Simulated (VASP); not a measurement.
# KNbO3 (Pm-3m) in VASP: a series of runs

The runs below take KNbO3 through phonons, elastic constants, band structure, with LDA, PBE.

Everything below comes from runs of VASP 6.6.1. Logs are shortened: lines on timing, memory, paths and dates and some standing lists are left out, and cuts for length are marked.

## 1. The structure

Symmetry: Pm-3m, No. 221, cubic system. Conventional cell: a = 4.029 Å, b = 4.029 Å, c = 4.029 Å, α = 90.00°, β = 90.00°, γ = 90.00°. Around Nb (site symmetry m-3m) lie 6 O at 2.01 Å. K (site symmetry m-3m) is surrounded by 12 O at 2.85 Å. O (site symmetry 4/mmm) has 2 Nb at 2.01 Å as nearest neighbours.

Measurements of this composition are mostly on another form, of space group No. 38.

## 2. Phonons, LDA

The input, POSCAR:

```
KNbO3
1.0
    4.0291827800      0.0000000000      0.0000000000
    0.0000000000      4.0291827800      0.0000000000
    0.0000000000      0.0000000000      4.0291827800
Nb K O
1 1 3
Direct
    0.5000000000      0.5000000000      0.5000000000
    0.0000000000      0.0000000000      0.0000000000
    0.5000000000      0.5000000000      0.0000000000
    0.5000000000      0.0000000000      0.5000000000
    0.0000000000      0.5000000000      0.5000000000
```

The input, INCAR.step1:

```
PREC = Accurate
ENCUT = 600
EDIFF = 1E-8
ISMEAR = 0
SIGMA = 0.02
LREAL = F
LASPH = T
NELM = 60
ALGO = Normal
ISIF = 3
LWAVE = F
LCHARG = F
GGA = CA
IBRION = 2
NSW = 40
EDIFFG = -0.002
```

The input, INCAR.step2:

```
PREC = Accurate
ENCUT = 600
EDIFF = 1E-8
ISMEAR = 0
SIGMA = 0.02
LREAL = F
LASPH = T
NELM = 60
ALGO = Normal
ISIF = 2
LWAVE = F
LCHARG = F
GGA = CA
IBRION = 6
NFREE = 2
POTIM = 0.015
NSW = 1
```

The input, KPOINTS:

```
Automatic mesh
0
Gamma
  5 5 5
```

Potentials or basis: VASP PAW LDA potentials, release 64 (Nb_sv, K_sv, O).

Run with:

```sh
$ cat potpaw_LDA.64/Nb_sv/POTCAR potpaw_LDA.64/K_sv/POTCAR potpaw_LDA.64/O/POTCAR > POTCAR
$ cp INCAR.step1 INCAR
$ mpirun -np 1 vasp_std > vasp.out
$ cp CONTCAR POSCAR
$ cp INCAR.step2 INCAR
$ mpirun -np 1 vasp_std > vasp.out
```

OUTCAR:

```text
PREC = Accurate
   ENCUT = 600
   EDIFF = 1E-8
   ISMEAR = 0
   LREAL = F
   LASPH = T
   NELM = 60
   ISIF = 2
   GGA = CA
   IBRION = 6
   NFREE = 2
   POTIM = 0.015
   NSW = 1

 ion  position               nearest neighbor table
   1  0.500  0.500  0.500-   3 1.98   4 1.98   5 1.98   3 1.98   4 1.98   5 1.98   2 3.42   2 3.42
                             2 3.42   2 3.42   2 3.42   2 3.42   2 3.42   2 3.42
   2  0.000  0.000  0.000-   3 2.80   4 2.80   5 2.80   4 2.80   5 2.80   3 2.80   5 2.80   5 2.80
                             3 2.80   4 2.80   4 2.80   3 2.80   1 3.42   1 3.42   1 3.42   1 3.42
   3  0.500  0.500  0.000-   1 1.98   1 1.98   2 2.80   2 2.80   2 2.80   2 2.80
   4  0.500  0.000  0.500-   1 1.98   1 1.98   2 2.80   2 2.80   2 2.80   2 2.80
   5  0.000  0.500  0.500-   1 1.98   1 1.98   2 2.80   2 2.80   2 2.80   2 2.80

  LATTYP: Found a simple cubic cell.
 ALAT       =     3.9542930400

  Lattice vectors:

 A1 = (   3.9542930400,   0.0000000000,   0.0000000000)
 A2 = (   0.0000000000,   3.9542930400,   0.0000000000)
 A3 = (   0.0000000000,   0.0000000000,   3.9542930400)

Analysis of symmetry for initial positions (statically):
=====================================================================
 Subroutine PRICEL returns:
 Original cell was already a primitive cell.

 Routine SETGRP: Setting up the symmetry group for a
 simple cubic supercell.

 Subroutine GETGRP returns: Found 48 space group operations
 (whereof 48 operations were pure point group operations)
 out of a pool of 48 trial point group operations.

The static configuration has the point symmetry O_h .

Analysis of symmetry for dynamics (positions and initial velocities):
=====================================================================
 Subroutine PRICEL returns:
 Original cell was already a primitive cell.

 Routine SETGRP: Setting up the symmetry group for a
 simple cubic supercell.

 Subroutine GETGRP returns: Found 48 space group operations
 (whereof 48 operations were pure point group operations)
 out of a pool of 48 trial point group operations.

The dynamic configuration has the point symmetry O_h .

 Subroutine INISYM returns: Found 48 space group operations
 (whereof 48 operations are pure point group operations),
 and found     1 'primitive' translations

----------------------------------------------------------------------------------------

                                     Primitive cell

  volume of cell :      61.8310

  direct lattice vectors                    reciprocal lattice vectors
     3.954293040  0.000000000  0.000000000     0.252889705  0.000000000  0.000000000
     0.000000000  3.954293040  0.000000000     0.000000000  0.252889705  0.000000000
     0.000000000  0.000000000  3.954293040     0.000000000  0.000000000  0.252889705

  length of vectors
     3.954293040  3.954293040  3.954293040     0.252889705  0.252889705  0.252889705

  position of ions in fractional coordinates (direct lattice)
     0.500000000  0.500000000  0.500000000
     0.000000000  0.000000000  0.000000000
     0.500000000  0.500000000  0.000000000
     0.500000000  0.000000000  0.500000000
     0.000000000  0.500000000  0.500000000

  ion indices of the primitive-cell ions
   primitive index   ion index
                 1           1
                 2           2
                 3           3
                 4           4
                 5           5

----------------------------------------------------------------------------------------

 KPOINTS: Automatic mesh

Automatic generation of k-mesh.
 Grid dimensions read from file:
 generate k-points for:    5    5    5

 Generating k-lattice:

  Cartesian coordinates                     Fractional coordinates (reciprocal lattice)
     0.050577941  0.000000000  0.000000000     0.200000000  0.000000000  0.000000000
     0.000000000  0.050577941  0.000000000     0.000000000  0.200000000  0.000000000
     0.000000000  0.000000000  0.050577941     0.000000000  0.000000000  0.200000000

  Length of vectors
     0.050577941  0.050577941  0.050577941

  Shift w.r.t. Gamma in fractional coordinates (k-lattice)
     0.000000000  0.000000000  0.000000000

 Subroutine IBZKPT returns following result:
 ===========================================

 Found     10 irreducible k-points:

 Following reciprocal coordinates:
            Coordinates               Weight
  0.000000  0.000000  0.000000      1.000000
  0.200000  0.000000  0.000000      6.000000
  0.400000  0.000000  0.000000      6.000000
  0.200000  0.200000  0.000000     12.000000
  0.400000  0.200000  0.000000     24.000000
  0.400000  0.400000  0.000000     12.000000
  0.200000  0.200000  0.200000      8.000000
  0.400000  0.200000  0.200000     24.000000
  0.400000  0.400000  0.200000     24.000000
  0.400000  0.400000  0.400000      8.000000
   k-points           NKPTS =     10   k-points in BZ     NKDIM =     10   number of bands    NBANDS=     24
   number of dos      NEDOS =    301   number of ions     NIONS =      5
   total plane-waves  NPLWV =  32768
   dimension x,y,z NGX =    32 NGY =   32 NGZ =   32
   dimension x,y,z NGXF=    64 NGYF=   64 NGZF=   64
   ions per type =               1   1   3
   NGX,Y,Z   is equivalent  to a cutoff of  13.45, 13.45, 13.45 a.u.
   NGXF,Y,Z  is equivalent  to a cutoff of  26.91, 26.91, 26.91 a.u.
 SYSTEM =  unknown system
   PREC   = accura    normal or accurate (medium, high low for compatibility)
   ISTART =      0    job   : 0-new  1-cont  2-samecut
   ICHARG =      2    charge: 1-file 2-atom 10-const
   ISPIN  =      1    spin polarized calculation?
   LNONCOLLINEAR =      F non collinear calculations
   LSORBIT =      F    spin-orbit coupling
   LASPH  =      T    aspherical Exc in radial PAW
   ENCUT  =  600.0 eV  44.10 Ry    6.64 a.u.   7.90  7.90  7.90*2*pi/ulx,y,z
   NELM   =     60;   NELMIN=  2; NELMDL=  0     # of ELM steps
   EDIFF  = 0.1E-07   stopping-criterion for ELM
   LREAL  =      F    real-space projection
   EDIFFG = 0.1E-06   stopping-criterion for IOM
   NSW    =     97    number of steps for IOM
   IBRION =      6    ionic relax: 0-MD 1-quasi-New 2-CG
   NFREE  =      2    steps in history (QN), initial steepest desc. (CG)
   ISIF   =      2    stress and relaxation
   ISYM   =      2    0-nonsym 1-usesym 2-fastsym
   POTIM  = 0.0150    time-step for ionic-motion
   TEBEG  =    0.0;   TEEND  =   0.0 temperature during run
   PSTRESS=    0.0 pullay stress
   NELECT =      40.0000    total number of electrons
   NUPDOWN=      -1.0000    fix difference up-down
   EMIN   =  10.00;   EMAX   =-10.00  energy-range for DOS
   EFERMI =   0.00;   METHOD = LEGACY
   ISMEAR =     0;   SIGMA  =   0.02  broadening in eV -4-tet -1-fermi 0-gaus
   EFERMI_NEDOS =   21; number of points for ismear=-14 and -15
   IALGO  =     38    algorithm
   IMIX   =      4    mixing-type and parameters
     AMIX     =   0.40;   BMIX     =  1.00
     AMIX_MAG =   1.60;   BMIX_MAG =  1.00
  volume/ion in A,a.u.               =      12.37        83.45
  Fermi-wavevector in a.u.,A,eV,Ry     =   1.415878  2.675622 27.275760  2.004712
  Thomas-Fermi vector in A             =   2.537271
   LORBIT       =      0    0 simple, 1 ext, 2 COOP (PROOUT), +10 PAW based schemes
   GGA     = CA    functional components
   LHFCALC =     F    Hartree Fock is set to
   AEXX    =    0.0000 exact exchange contribution
   IVDW    =     0    specifies the selected vdW correction
   LEPSILON=     F    determine dielectric tensor
   LRPA    =     F    only Hartree local field effects (RPA)
 finite differences with symmetry
 non-spin polarized calculation
 Gauss-broadening in eV      SIGMA  =   0.02
  energy-cutoff  :      600.00
  volume of cell :       61.83
 maximum number of plane-waves:      2103
 NGX is ok and might be reduce to    32
   NGX = 15   NGY = 15   NGZ = 15

--------------------------------------- Ionic step        1  -------------------------------------------

 number of electron      39.9999983 magnetization

 Free energy of the ion-electron system (eV)
  ---------------------------------------------------
  ext. energy  EPLUGINS =         0.00000000
  ---------------------------------------------------
  free energy    TOTEN  =       -42.86365804 eV

  energy without entropy =      -42.86365804  energy(sigma->0) =      -42.86365804

------------------------ aborting loop because EDIFF is reached ----------------------------------------

  FORCE on cell =-STRESS in cart. coord.  units (eV):
  Direction    XX          YY          ZZ          XY          YZ          ZX
  --------------------------------------------------------------------------------------
  -------------------------------------------------------------------------------------
  Total        0.0151790      0.0151790      0.0151790      0.0000000      0.0000000     -0.0000000
  in kB        0.3933214      0.3933214      0.3933214      0.0000000      0.0000000     -0.0000000
  external PRESSURE =       0.3933214 kB  Pullay stress =       0.0000000 kB
[... 297 lines left out ...]
  energy  without entropy=      -42.8625444054  energy(sigma->0) =      -42.86254441

--------------------------------------- Ionic step        9  -------------------------------------------

 number of electron      39.9999985 magnetization

 Free energy of the ion-electron system (eV)
  ---------------------------------------------------
  ext. energy  EPLUGINS =         0.00000000
  ---------------------------------------------------
  free energy    TOTEN  =       -42.86254446 eV

  energy without entropy =      -42.86254446  energy(sigma->0) =      -42.86254446

 E-fermi :   3.4140     XC(G=0): -11.5451

 val. band max:        3.1939846490   @ k =   0.4000   0.4000   0.4000
 cond. band min:       4.8318755354   @ k =   0.0000   0.0000   0.0000
 fundamental gap:      1.6378908865
 Fermi energy:         3.4140441504

 k-point     1 :       0.0000    0.0000    0.0000
  band No.  band energies     occupation
      1     -51.0890      2.00000
      2     -27.3834      2.00000
      3     -27.3819      2.00000
      4     -27.3819      2.00000
      5     -23.5398      2.00000
      6     -13.6748      2.00000
[... 507 lines left out ...]
  FREE ENERGIE OF THE ION-ELECTRON SYSTEM (eV)
  ---------------------------------------------------
  free  energy   TOTEN  =       -42.8625444613 eV

  energy  without entropy=      -42.8625444613  energy(sigma->0) =      -42.86254446

 INTERNAL STRAIN TENSORS FROM DISPLACED ATOMS
 ============================================

 INTERNAL STRAIN TENSOR FOR ION    1 for displacements in x,y,z  (eV/Angst):
          X           Y           Z          XY          YZ          ZX
  --------------------------------------------------------------------------------
  x     0.00000     0.00000     0.00000     0.00000     0.00000     0.00000
  y     0.00000     0.00000     0.00000     0.00000     0.00000     0.00000
  z     0.00000     0.00000     0.00000     0.00000     0.00000     0.00000

 INTERNAL STRAIN TENSOR FOR ION    5 for displacements in x,y,z  (eV/Angst):
          X           Y           Z          XY          YZ          ZX
  --------------------------------------------------------------------------------
  x     0.00000     0.00000     0.00000     0.00000     0.00000     0.00000
  y     0.00000     0.00000     0.00000     0.00000     0.00000     0.00000
  z     0.00000     0.00000     0.00000     0.00000     0.00000     0.00000

 Eigenvectors and eigenvalues of the dynamical matrix
 ----------------------------------------------------

   1 f  =   15.339727 THz    96.382347 2PiTHz  511.678215 cm-1    63.439985 meV
             X         Y         Z           dx          dy          dz
      1.977147  1.977147  1.977147    -0.003983   -0.006751   -0.000000
      0.000000  0.000000  0.000000     0.006832    0.011582    0.000000
      1.977147  1.977147  0.000000     0.207217    0.351260    0.000000
      1.977147  0.000000  1.977147     0.207217   -0.703481   -0.000000
      0.000000  1.977147  1.977147    -0.415002    0.351260   -0.000000

   2 f  =   15.339727 THz    96.382347 2PiTHz  511.678215 cm-1    63.439985 meV
             X         Y         Z           dx          dy          dz
      1.977147  1.977147  1.977147     0.000000    0.000000    0.007838
      0.000000  0.000000  0.000000    -0.000000   -0.000000   -0.013447
      1.977147  1.977147  0.000000    -0.000000   -0.000000    0.816770
      1.977147  0.000000  1.977147    -0.000000    0.000000   -0.407826
      0.000000  1.977147  1.977147     0.000000   -0.000000   -0.407826
[... 97 lines left out ...]
  15 f/i=    5.287343 THz    33.221358 2PiTHz  176.366791 cm-1    21.866685 meV
             X         Y         Z           dx          dy          dz
      1.977147  1.977147  1.977147     0.121634   -0.000937   -0.579664
      0.000000  0.000000  0.000000    -0.005941    0.000046    0.028310
      1.977147  1.977147  0.000000    -0.095090    0.000732    0.458576
      1.977147  0.000000  1.977147    -0.095090    0.000741    0.453167
      0.000000  1.977147  1.977147    -0.096225    0.000732    0.453167

 ELASTIC MODULI CONTR FROM IONIC RELAXATION (kBar)
 Direction    XX          YY          ZZ          XY          YZ          ZX
 --------------------------------------------------------------------------------
 XX           0.0000      0.0000      0.0000      0.0000      0.0000      0.0000
 YY           0.0000      0.0000      0.0000      0.0000      0.0000      0.0000
 ZZ           0.0000      0.0000      0.0000      0.0000      0.0000      0.0000
 XY           0.0000      0.0000      0.0000      0.0000      0.0000      0.0000
 YZ           0.0000      0.0000      0.0000      0.0000      0.0000      0.0000
 ZX           0.0000      0.0000      0.0000      0.0000      0.0000      0.0000
 --------------------------------------------------------------------------------
```

Wall time 92 s (1 thread of Intel Xeon 6975P-C (Granite Rapids), shared host); peak memory 0.21 GiB.

What came out:

- Relaxed volume: 12.37 Å³/atom
- Relaxed cell: a = 3.954 Å, b = 3.954 Å, c = 3.954 Å, α = 90.00°, β = 90.00°, γ = 90.00°
- Space group after relaxing (to 0.05 Å): Pm-3m (No. 221)
- Highest phonon frequency at Γ, LO-TO splitting left out: 512 cm⁻¹
- Most unstable mode: 176i cm⁻¹

Step by step:
```csv
step,energy change (eV),largest force (eV/Å),pressure (GPa),volume (Å³)
1,0.0000,0.0000,-10.16,65.41
2,0.0639,0.0000,15.75,57.87
3,-0.1195,0.0000,-0.17,61.88
4,-0.1195,0.0000,0.06,61.81
5,-0.1195,0.0000,-0.06,61.85
6,-0.1195,0.0000,0.00,61.83
```

Final structure:
```cif
data_structure
_symmetry_space_group_name_H-M 'P 1'
_symmetry_Int_Tables_number 1
_cell_length_a 3.9543
_cell_length_b 3.9543
_cell_length_c 3.9543
_cell_angle_alpha 90.000
_cell_angle_beta 90.000
_cell_angle_gamma 90.000
_cell_volume 61.83
loop_
_atom_site_label
_atom_site_type_symbol
_atom_site_fract_x
_atom_site_fract_y
_atom_site_fract_z
_atom_site_occupancy
Nb1 Nb 0.50000 0.50000 0.50000 1
K1 K 0.00000 0.00000 0.00000 1
O1 O 0.50000 0.50000 0.00000 1
O2 O 0.50000 0.00000 0.50000 1
O3 O 0.00000 0.50000 0.50000 1
```

Phonon frequencies in cm⁻¹ (negative: imaginary):
| q point | frequencies |
| --- | --- |
| (0.000, 0.000, 0.000) | -176 -176 -176 1 1 1 186 186 186 223 223 223 512 512 512 |

Caveat: some modes are imaginary.

(Part 1 of 3 ends here.)
